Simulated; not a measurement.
# Settings and field gradients in PbS with Li replacing Pb

Cell: a supercell of PbS (space group Pnma) built from a Materials Project structure (computed, not necessarily an observed phase), with all atoms left at the host's positions.

Space group Pm (No. 6); a = 8.5500, b = 8.4499, c = 12.0278 Å.

| site | Wyckoff | site symmetry | x | y | z |
| --- | --- | --- | --- | --- | --- |
| Li | 1b | m | 0.0825 | 0.5000 | 0.8713 |
| Pb2 | 1b | m | 0.5825 | 0.5000 | 0.8713 |
| Pb3 | 1a | m | 0.0825 | 0.0000 | 0.8713 |
| Pb4 | 1a | m | 0.5825 | 0.0000 | 0.8713 |
| Pb5 | 1b | m | 0.1675 | 0.5000 | 0.3713 |
| Pb6 | 1b | m | 0.6675 | 0.5000 | 0.3713 |
| Pb7 | 1a | m | 0.1675 | 0.0000 | 0.3713 |
| Pb8 | 1a | m | 0.6675 | 0.0000 | 0.3713 |
| Pb9 | 2c | 1 | 0.4175 | 0.2500 | 0.1287 |
| Pb10 | 2c | 1 | 0.9175 | 0.2500 | 0.1287 |
| Pb13 | 2c | 1 | 0.3325 | 0.2500 | 0.6287 |
| Pb14 | 2c | 1 | 0.8325 | 0.2500 | 0.6287 |
| S17 | 1b | m | 0.0540 | 0.5000 | 0.6436 |
| S18 | 1b | m | 0.5540 | 0.5000 | 0.6436 |
| S19 | 1a | m | 0.0540 | 0.0000 | 0.6436 |
| S20 | 1a | m | 0.5540 | 0.0000 | 0.6436 |
| S21 | 1b | m | 0.1960 | 0.5000 | 0.1436 |
| S22 | 1b | m | 0.6960 | 0.5000 | 0.1436 |
| S23 | 1a | m | 0.1960 | 0.0000 | 0.1436 |
| S24 | 1a | m | 0.6960 | 0.0000 | 0.1436 |
| S25 | 2c | 1 | 0.4460 | 0.2500 | 0.3564 |
| S26 | 2c | 1 | 0.9460 | 0.2500 | 0.3564 |
| S29 | 2c | 1 | 0.3040 | 0.2500 | 0.8564 |
| S30 | 2c | 1 | 0.8040 | 0.2500 | 0.8564 |

One atom of each set is listed; the run and its k-mesh use a cell of 32 atoms with edges of 12.03, 8.45, 8.55 Å.

Reference run. Level of theory: DFT, PBE, plane waves and PAW, scalar-relativistic, 420 eV cutoff, Γ-centred 2×2×2 k-points, Fermi–Dirac smearing 0.01 eV, cell charge -1.

It gives V_zz (10²¹ V/m²) Pb13 -14.61 (η 0.17), S17 -5.65 (η 0.20), among others. Each of these runs changes the input as listed (caps on SCF iterations aside):

A. kpoints.mp_grid.grid: [2, 2, 2] → [1, 1, 1]; total_charge: -1 → -2
B. scf.convergence.dr2_threshold: not typed → 1e-06; scf.mixing.algorithm: not typed → msr1; scf.mixing.beta: not typed → 0.2

Q: How does each run end, and how far do the gradients move?

A: 

| run | Pb13 V_zz (η) | S17 V_zz (η) | largest change of a gradient tensor, all atoms | note |
| --- | --- | --- | --- | --- |
| A | -22.2 (0.36) | -1.98 (0.37) | 18.30 | converged; cell charge -2 on a uniform background; no gap left; mesh coarser than the reference's; odd number of electrons without spin polarisation |
| B | -14.61 (0.17) | -5.65 (0.20) | 0.01 | converged |

Run A moves them most, on Pb8 (V_zz from -10.74 to -29.0).

Run A changes kpoints.mp_grid.grid, total_charge together, so the table can't tell their shares apart.

On the reference run: The defect repeats with the cell of 32 atoms, so it feels its images: sites between two images don't show the values beside a lone defect, and zeros or small values of η there can come from the images' arrangement. Pb and S carry a gradient in the pure host already, so the values there aren't the defect's effect alone. A uniform background compensates the cell's charge. Spin–orbit coupling is left out, which by the program's warning shifts gradients at and beside heavy atoms such as Pb by some per cent, and by up to a factor of two. The neighbours have not yet relaxed around the defect (largest force 0.64 eV/Å), so a real crystal will differ.

Timing: 3 timed runs behind this (inputs of 32 atoms) needed 11 to 50 s of wall time each, on 4 threads of Arm Neoverse V1. Launch command: `dft run input.yaml --threads 4 --pin off --max-ram 8192MiB --backend cpu --events-out ev --progress --plain --runs-dir out`. The machines were shared, so the times are rough. The program was a development build.
